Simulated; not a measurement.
BaSi2, DFT, LDA, PAW with the program's default frozen-core files, scalar-relativistic, run on 1 thread of Arm Neoverse V2 on a shared host.

The geometry is COD entry 1527353, unchecked; take it as a test cell. The listed cell was then made from it by scaling, straining or moving an atom.

Command: `dft run input.yaml --threads 1 --pin off --max-ram 4096MiB --backend cpu --events-out ev --progress --plain --runs-dir out`

```yaml
crystal:
  lattice:
    - [4.0874678968, 0.0, 0.0]
    - [-2.0437339484, 3.5398510358, 0.0]
    - [0.0, 0.0, 5.33]
  atoms:
    - { symbol: Ba, position: [0.0, 0.0, 0.0] }
    - { symbol: Si, position: [0.3333333333, 0.6666666667, 0.432] }
    - { symbol: Si, position: [0.6666666667, 0.3333333333, 0.568] }
kpoints:
  mp_grid: { grid: [12, 12, 8] }
scf:
  occupations: { method: fermi_dirac, width: 0.08 }
hamiltonian:
  xc: lda
  pseudopotentials: { kind: paw }
output:
  forces: true
  stress: true
  eigenvalues: true
  efg: { contact_densities: true }
  write_density: true
  write_potential: true
  elf: true
  volumetric_format: npy
```

(1) How large is the problem that the program sets up?

(2) About how long does it take, and how much memory does it use?

(3) And the same cell and mesh by crystal-made all-electron datasets, asked for forces, stress, eigenvalues, efg, on the same hardware?

Results:

(1) 131 irreducible k-points, 1505 plane waves at Γ, 13 bands.

(2) 10 s of wall time for 6 SCF iterations, with a peak of 0.46 GiB. Times on shared machines scatter by tens of per cent.

(3) 14 s, peak memory 0.59 GiB.
